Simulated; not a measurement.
**K₃GaF₆: reading a single point**

```
CELL_PARAMETERS angstrom
0.00000 4.32502 4.32502
4.32502 0.00000 4.32502
4.32502 4.32502 0.00000
ATOMIC_POSITIONS crystal
K 0.25000 0.25000 0.25000
K 0.75000 0.75000 0.75000
K 0.00000 0.00000 0.00000
Ga 0.50000 0.50000 0.50000
F 0.70980 0.29020 0.29020
F 0.29020 0.70980 0.29020
F 0.29020 0.70980 0.70980
F 0.70980 0.29020 0.70980
F 0.29020 0.29020 0.70980
F 0.70980 0.70980 0.29020
```

Single point with PBE, no spin polarisation. Cutoff 420 eV, PAW datasets, 5×5×5 Γ-centred k mesh, fermi-dirac filling (width 0.1 eV).

Formation energy: -2.71 eV an atom against the elements' usual phases (free molecules for gases, crystals otherwise, with no correction for O₂ or N₂), so it is bound against them; other compounds may still compete. Relaxing would lower it.
Stress: The pressure is 8.5 GPa (compression positive), so with the atoms held at these fractions the cell would first expand; the forces are large, so a full relaxation may end otherwise.
Forces: The largest is on F10 (and as large on other atoms): 2.26 eV/Å, components (0.00, 0.00, 2.26). It makes 180° with the line to a nearest neighbour, Ga4 at 1.81 Å, pointing away from it.
Charges: Bader charges in e: K +0.87 to +0.90, Ga +2.15, F -0.80. In the mean Ga gives up most and F takes most.
Electronic structure: The gap is 6.25 eV, direct at the points sampled. A semilocal functional usually gives too small a gap.

Origin: a database entry at a rescaled volume. Caveats: forces this large suggest misplaced atoms in the database entry; atoms or cell far from equilibrium.

Timing: the run behind this (10 atoms in its input) took 1.8 min on one thread (processor not recorded). The program was a development build.
